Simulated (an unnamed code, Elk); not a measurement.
## Density of states of SnAs

```
Sn As
1.0
     0.00000    2.84050    2.84050
     2.84050    0.00000    2.84050
     2.84050    2.84050    0.00000
Sn As
1 1
Direct
  0.00000 0.00000 0.00000
  0.50000 0.50000 0.50000
```

The conventional cell has a = 5.681 Å, b = 5.681 Å, c = 5.681 Å, α = 90.00°, β = 90.00°, γ = 90.00°. Sn (atom 1) has 6 As at 2.84 Å as nearest neighbours. As (atom 2) has 6 Sn at 2.84 Å as nearest neighbours.

The cell is COD entry 9008723, as deposited and not checked against the literature; nothing was relaxed. It differs from other determinations.

Spin–orbit coupling is left out, though it moves levels of the heavy atoms by tenths of an eV or more.

The calculation used Elk 11.2.3 with local patches, DFT, PBE, all-electron APW+lo, Dirac cores, scalar-relativistic bands.

Settings: a Γ-centred 9×9×9 k mesh, Fermi–Dirac smearing of 0.0544 eV, R·Kmax = 8 on the mean sphere radius, lmax = 10, no spin polarisation; the unnamed code's LAPW agrees with Elk's plain run of this crystal in finding no gap (where the two part, Elk's levels and gaps are left out).

States per eV and cell, averaged over 0.6 eV, from -9.0 to 5.9 eV, with energies (bin centres) from the Fermi level; empty bins are left out. The partial columns, the largest 3 alone, are parts inside the muffin-tin spheres by angular momentum, or the part between the spheres (interstitial), summed over atoms of an element.

```
E (eV)  total  interstitial  As p  Sn p
  -8.8   0.03          0.01  0.00  0.00
  -8.2   0.43          0.16  0.06  0.00
  -7.6   1.06          0.38  0.13  0.01
  -7.1   0.83          0.28  0.10  0.02
  -6.5   0.56          0.17  0.07  0.01
  -5.9   0.30          0.10  0.04  0.01
  -5.3   0.46          0.20  0.10  0.06
  -4.8   0.65          0.31  0.16  0.10
  -4.2   0.75          0.35  0.21  0.12
  -3.6   1.10          0.51  0.34  0.19
  -3.0   1.21          0.54  0.40  0.20
  -2.4   1.20          0.51  0.42  0.18
  -1.9   1.22          0.49  0.45  0.17
  -1.3   1.19          0.46  0.47  0.14
  -0.7   0.70          0.26  0.23  0.09
  -0.1   0.94          0.35  0.25  0.14
   0.5   0.98          0.37  0.23  0.16
   1.0   0.23          0.08  0.05  0.04
   1.6   0.29          0.13  0.03  0.10
   2.2   1.23          0.52  0.15  0.39
   2.8   1.26          0.54  0.17  0.35
   3.3   1.39          0.70  0.20  0.25
   3.9   1.11          0.50  0.22  0.21
   4.5   1.26          0.56  0.28  0.22
   5.1   1.46          0.69  0.32  0.23
   5.7   1.03          0.46  0.23  0.19
```

Task: Which of the resolved shells contributes most within 0.3 eV of the Fermi level?

Result: As p, with 26 % of all states there; Sn p follows with 15 %.

Wall time with 2 atoms in the input: unnamed code, 21 s, on one thread (processor not recorded). The unnamed code was a development build.
